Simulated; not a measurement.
## NbN: all-electron results

```
Nb N
1.0
     2.96700    0.00000    0.00000
    -1.48350    2.56950    0.00000
     0.00000    0.00000    5.53800
Nb N
2 2
Direct
  0.33333 0.66667 0.25000
  0.66667 0.33333 0.75000
  0.00000 0.00000 0.00000
  0.00000 0.00000 0.50000
```

Atoms are numbered in the order listed.

The geometry is COD entry 1539168, unchecked; take it as a test cell.

Methods: DFT, LDA, all-electron LAPW, scalar-relativistic; DFT, LDA, PAW with the program's default frozen-core files, scalar-relativistic.

For LAPW: a Γ-centred 13×13×6 k mesh, Fermi–Dirac smearing of 0.03 eV, basis error target 0.5 meV/atom, no spin polarisation. PAW takes a cutoff of 420 eV at this cell (files made with PBE, cores remade for this functional). The runs share mesh, smearing and spin set-up. Values come from LAPW unless marked.

| Item | Value |
| --- | --- |
| Pressure at this cell | -9.45 GPa |
| Band gap | none: bands cross the Fermi level, a metal |
| Stress xx, yy, zz (compression positive) | -9.04, -9.04, -10.25 GPa |
| Density of states at the Fermi level (0.2 eV bin) | 0.77 states/eV per cell |
| Löwdin charges (with 0.13 e of the cell spilling out of the atomic basis, so their sizes and signs hang on that basis) | Nb1 0.67, N3 -0.61 e |
| Bader charges (from the PAW run) | Nb1 +1.57, N3 -1.57 e |
| Volume per atom | 71.2 bohr³ |

Time and hardware: of two timed runs behind this (inputs of 4 atoms), the shorter needed 28 s of wall time and the longer 1.9 min, on one thread of Arm Neoverse V1. Launch command: `dft run input.yaml --threads 1 --pin off --max-ram 4096MiB --backend cpu --events-out ev --progress --plain --runs-dir out`. The hosts were shared, so the times are rough. The program was a development build.
